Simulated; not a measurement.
# O in place of S: MgS and MgO

Theory: DFT PBE, scalar-relativistic, plane waves, PAW. Settings: cutoff 420 eV, Γ-centred meshes spaced at most about 0.3 Å⁻¹ (2π included), Gaussian smearing. No spin polarisation.

The zero of energy is the elements' standard structures at the same level (O₂ as a molecule); no fitted shifts are applied.

MgS in the wurtzite type (P6_3mc (No. 186); Materials Project) has a = 4.054 Å, c = 6.491 Å, 23.10 Å³/atom, shortest distance 2.47 Å (Mg–S), formation energy -1.439 eV/atom, a gap of 3.38 eV on its mesh:

```xyz
4
Lattice="4.0544 0.0000 0.0000 -2.0272 3.5113 0.0000 0.0000 0.0000 6.4914" Properties=species:S:1:pos:R:3 pbc="T T T"
Mg    0.0000    2.3408    6.4724
Mg    2.0272    1.1704    3.2267
S     0.0000    2.3408    2.4533
S     2.0272    1.1704    5.6991
```

Task: The element O takes the place of S, and the cell is relaxed in the same type. What changes?

Result: MgO (Materials Project) has a = 3.315 Å, c = 5.118 Å, 12.18 Å³/atom, shortest distance 1.99 Å (Mg–O), formation energy -2.617 eV/atom, a gap of 3.41 eV on its mesh. The volume per atom changes by -47.3 % and the formation energy by -1.178 eV/atom (from unrounded values). The gap widens by 0.03 eV. The covalent radius goes from 1.05 Å (S) to 0.66 Å (O), a change of -0.39 Å, and the nearest contact of that site goes from 2.47 Å (S–Mg) to 1.99 Å (O–Mg); the electronegativity goes from 2.58 to 3.44. The lowest form of MgS computed here is another, rock salt type, Fm-3m (COD), 5 meV/atom lower. The lowest form of MgO computed here is another, rock salt type, Fm-3m (Materials Project, matches COD), 68 meV/atom lower.

Space group P6_3mc (No. 186). a = 3.315 Å, b = 3.315 Å, c = 5.118 Å, α = 90.00°, β = 90.00°, γ = 120.00°
```csv
atom,site,symmetry,x,y,z
Mg,2b,3m.,0.3333,0.6667,0.0062
O,2b,3m.,0.3333,0.6667,0.3984
```

Kohn–Sham gaps at this level usually fall short of measured ones. The reference form of S is held partly by dispersion forces, which this level lacks. A cell with a lower form of its own composition isn't stable at this level. Some types were kept out of the candidates beforehand, so the set may lack a known form.

Replacing sulfide with the smaller oxide ion shortens the Mg–anion contact from 2.47 to 1.99 Å and nearly halves the volume. The more negative formation energy fits the stronger electrostatic attraction at short range and the greater electronegativity of oxygen.

The almost unchanged gap is less intuitive, since O 2p states lie deeper than S 3p. Probably the s-like conduction-band edge drops as well and offsets most of the expected widening.

The oxide cell is also more compressed along c relative to a, and its internal coordinate shifts towards the flat, five-coordinate hexagonal arrangement. This suggests that tetrahedral coordination suits the strongly ionic oxide poorly, in line with its clear preference for rock salt, by 68 meV/atom. In the sulfide, the larger and more polarisable anion makes the two types nearly degenerate, and a difference of 5 meV/atom is too small to settle their order, although rock salt is indeed the known ground state.
